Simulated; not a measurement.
A plane-wave DFT run (scalar-relativistic PAW potentials unless the input names others): input and command.

```yaml
crystal:
  lattice:
    - [0.0, 2.0891665491, 2.0582921666]
    - [2.0582921666, 0.0, 2.0582921666]
    - [2.0582921666, 2.0891665491, 0.0]
  atoms:
    - { symbol: V, position: [0.0, 0.0, 0.0] }
    - { symbol: "N", position: [0.5, 0.5, 0.5] }
basis:
  ecutwfc: 420
kpoints:
  mp_grid: { grid: [26, 26, 26] }
hamiltonian:
  xc: pbe
scf:
  max_iter: 75
output:
  forces: true
  eigenvalues: true
  stress: true
```

```bash
dft run input.yaml --threads 1 --pin off --max-ram 2560MiB --backend cpu --events-out ev --progress --plain --runs-dir out
```

Problem. What will the program do with this input?

Solution. The program refuses it, because of no occupation method (scf.occupations: {"method": "gaussian", "width": 0.15} → not typed). With the sound run's settings it is accepted.

Abridged log:
```
Error: YAML parse error: `scf.occupations.method` is required: fixed only where the cell keeps a band gap throughout the run, explicit beside scf.occupations.values (under evaluate: without them), else a smearing such as fermi_dirac (scf.occupations.width is optional; its entry in the input reference gives the default)
```